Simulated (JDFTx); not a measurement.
The system is ZnAg.

```
Ag Zn
1.0
     3.15600    0.00000    0.00000
     0.00000    3.15600    0.00000
     0.00000    0.00000    3.15600
Ag Zn
1 1
Direct
  0.00000 0.00000 0.00000
  0.50000 0.50000 0.50000
```

| Quantity | Value |
| --- | --- |
| Program | JDFTx 1.7.0 (patched build) |
| Task | single point |
| Functional | PBEsol |
| Potentials or basis | PseudoDojo-SR-PBEsol-0.4.1-standard with smoothed tails |
| Cutoff | 1143 eV |
| Density cutoff | 9143 eV |
| k mesh | 8 × 8 × 8 |
| Occupations | fermi-dirac, width 0.05 eV |
| Spin | no spin polarisation |

On this cell: pressure -3.7 GPa; largest force zero by symmetry; band gap on the k mesh none (metal or under the smearing width).

The same run follows on a disturbed copy (atoms moved at random, drawn with an rms of 0.05 Å):

```
CELL_PARAMETERS angstrom
3.15600 0.00000 0.00000
0.00000 3.15600 0.00000
0.00000 0.00000 3.15600
ATOMIC_POSITIONS crystal
Ag 0.99086 0.00157 0.01541
Zn 0.51026 0.50620 0.49614
```

Task: What changes?

Result: The energy (extrapolated to zero smearing) moves by +6.3 meV/atom; pressure -3.4 GPa; largest force 0.291 eV/Å; band gap on the k mesh none (metal or under the smearing width).

Forces in eV/Å, atoms in the order of the input:
```
Ag   0.203  0.049 -0.202
Zn  -0.204 -0.049  0.202
```

Stress tensor (GPa, compression positive):
```
-3.47  0.07 -0.28
 0.07 -3.35 -0.07
-0.28 -0.07 -3.46
```

Timing: of two timed runs behind this (PBEsol single point; inputs of 2 atoms), the shorter needed 45 s of wall time and the longer 5.5 min, on one thread of Intel Xeon 6975P-C (Granite Rapids). Launch command: `jdftx -c 1 -i ZnAg.in -o ZnAg.out`. The hosts were shared, so the times are rough.
